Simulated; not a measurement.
**Polymorphs of AlGa3N4**

Theory: DFT PBE, scalar-relativistic, plane waves, PAW. All cells share a 420 eV cutoff and Γ-centred k meshes spaced at most about 0.3 Å⁻¹ (about 0.25 or finer for metals, 2π included). No spin polarisation.

Formation energies are uncorrected and refer to the elements' standard structures at the same level (N₂ as a molecule).

Temperature and zero-point effects are left out. Only the structures computed here compete, so a lower one can exist. Kohn–Sham gaps at this level usually fall short of measured ones. The zero gap of R-3m, I-43m may come from the functional, which often closes small gaps.

Invented guesses and database cells were relaxed alike, and ends that match in structure were merged. ΔE counts from the first row. Coordination counts N atoms around Al and Ga (those within 1.25 times the shortest such distance or 1.15 times the sum of covalent radii; a plus sign parts nearer from farther groups; a slash parts the counts of unlike sites). The ends were matched against large subsets of the Crystallography Open Database and the Materials Project, so a missing match doesn't prove that a structure is unreported.

```tsv
#	reached from	type and space group	atoms	Å³/atom	coordination	ΔE (meV/atom)	gap on mesh (eV)	in databases	checks
1	a Materials Project cell	Pm (No. 6)	8	11.5	Al 4, Ga 4	0	2.21	Materials Project	-
2	a Materials Project cell	P-43m (No. 215)	8	11.5	Al 4, Ga 4	7	2.15	Materials Project	-
3	Al and Ga ordered on zinc blende sites	P-4m2 (No. 115)	8	11.5	Al 4, Ga 4	7	2.05	no match	no imaginary mode on a 2×2×1 q mesh
4	Al and Ga ordered on rock salt sites	P4/mmm (No. 123)	8	9.4	Al 6, Ga 6	419	0.73	no match	-
5	Al and Ga ordered on rock salt sites	I4/mmm (No. 139)	8	9.4	Al 6, Ga 6	420	0.74	no match	-
6	KZn4P3 type (R-3m)	R-3m (No. 166)	8	10.7	Al 6, Ga 1+3/6	594	0.00	no match	-
7	Tl3VS4 type (I-43m)	I-43m (No. 217)	8	10.2	Al 4, Ga 4+4	1117	0.00	no match	-
```

The lowest: Space group Pm (No. 6), monoclinic, a = 5.194 Å, b = 3.195 Å, c = 5.532 Å, β = 90.0°. Around Al lie 4 N at 1.91–1.92 Å; around Ga on its first site lie 4 N at 1.96–1.97 Å; Ga on its second site is surrounded by 4 N at 1.96–1.99 Å; Ga on its third site is surrounded by 4 N at 1.97–1.98 Å; N on its first site is surrounded by 1 Al at 1.91 Å and 3 Ga at 1.97 Å; 3 more sites not described. Its energy over the elements is −0.670 eV/atom. It lies below the elements, which doesn't yet make it stable against other compounds or structures. Materials Project cells can be hypothetical, and an observed structure of this formula, if there is one, may be missing.

```xyz
8
Lattice="5.1935 0.0000 0.0000 0.0000 3.1955 0.0000 -0.0040 0.0000 5.5322" Properties=species:S:1:pos:R:3 pbc="T T T"
Al    0.0000    1.5977    3.6917
Ga    2.5909    1.5977    1.8543
Ga    2.5892    0.0000    4.5989
Ga    5.1918    0.0000    0.9196
N     0.6183    1.5977    1.8876
N     0.6044    0.0000    4.5658
N     3.2203    0.0000    0.9192
N     3.2821    1.5977    3.6917
```

The second: Space group P-43m (No. 215), cubic, a = 4.511 Å. Al has 4 N at 1.91 Å; Ga has 4 N at 1.97 Å; around N lie 1 Al at 1.91 Å and 3 Ga at 1.97 Å. Counting N atoms around Al and Ga, the first and the second both have Al 4, Ga 4. Shaken at random and relaxed again, row 3 came back. Cells without such a test can be saddle points. Some types were kept out of the candidates beforehand, so the set may lack a known form.

The energies sort by lattice far more than by cation order. The ground state of the set is an ordered wurtzite derivative, and the two zinc blende orderings lie only 7 meV/atom above it, since both lattices offer the same tetrahedral surroundings and differ mainly in stacking. Within the zinc blende pair, as within the rock salt pair, rearranging Al and Ga costs almost nothing. The two cations are isovalent and close in size, so the shorter Al–N bonds are accommodated with little strain. This suggests a weak drive towards long-range order and a tendency to form a random alloy.

Sixfold coordination gives up the directional sp³ bonding that suits these polar covalent nitrides, which explains the rock salt penalty of about 420 meV/atom. Tetrahedral Al alone is not enough, however: I-43m keeps it, yet lies highest, probably because of its crowded Ga surroundings. The smaller volume of the rock salt forms means that pressure would favour them over the tetrahedral ones, as it does in AlN and GaN.
